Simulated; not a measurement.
Runs of the program on YSi. It takes space group Cmcm (No. 63, orthorhombic). Conventional cell: a = 4.287 Å, b = 10.568 Å, c = 3.834 Å, α = 90.00°, β = 90.00°, γ = 90.00°. Y (site symmetry m2m) has 7 Si at 2.96 to 3.13 Å as nearest neighbours. Around Si (site symmetry m2m) lie 2 Si at 2.49 Å. The cell is a database's computed one.

```csv
level,U,hubbard projectors,double counting,gap on the mesh (eV),pressure (GPa),relaxed volume (Å³/atom),largest force (eV/Å)
PBEsol+U,Y d U = 2 eV,ortho-atomic (the default),fll (the default),none,0.0,(a),0.01
PBEsol+U,Y d U = 6 eV,ortho-atomic (the default),fll (the default),none,0.0,23.43,-
PBEsol,-,-,-,none,0.0,21.07,-
PBEsol+U,Y d U = 3 eV,ortho-atomic (the default),fll (the default),none,0.0,21.93,-
PBEsol+U,Y d U = 1 eV,ortho-atomic (the default),fll (the default),none,0.0,21.33,0.01
PBEsol+U,Y d U = 5 eV,ortho-atomic (the default),fll (the default),none,0.0,(b),-
PBEsol+U,Y d U = 4 eV,ortho-atomic (the default),fll (the default),none,0.0,22.30,0.01
PBEsol+U,Y d U = 8 eV,ortho-atomic (the default),fll (the default),none,0.0,26.44,0.01
```

Alike in all rows: task relaxation of cell and atoms; potentials or basis built-in PAW; no spin polarisation; cell relaxed; k mesh 7 × 7 × 7; cutoff (eV) 420; smearing fermi-dirac 0.05 eV.

**Question.** Fill in the values left out.

**Answer.** (a) 21.61; (b) 22.78.

Caveats: the plane-wave basis is chosen anew once the cell has moved, so the energies of steps on either side of that aren't comparable; the PAW data sets come from PBE, with cores solved anew for the run's functional, which leaves a small shift of forces and pressure; U without spin polarisation on a metal has little footing (some runs); the U is typed as a test and isn't derived for this compound (some runs); the volume moved by over 15 % (some runs).

A k mesh can miss the band edges, and the runs leave out spin-orbit coupling on Y.

A gap of «none» marks a metal or a gap under the smearing width.

Wall times with 4 atoms in the input: PBEsol cell relaxation, 7.8 s; PBEsol+U cell relaxation (7 runs), 7.8 to 21 s each. They ran on 2 threads of AMD EPYC 9R45 (Zen 5). Launch command: `dft run input.yaml --threads 2 --pin off --max-ram 5632MiB --backend cpu --events-out ev --progress --plain --runs-dir out`. The times give a sense of scale, and aren't a controlled comparison. The hosts were shared, so the times are rough. The program was a development build.
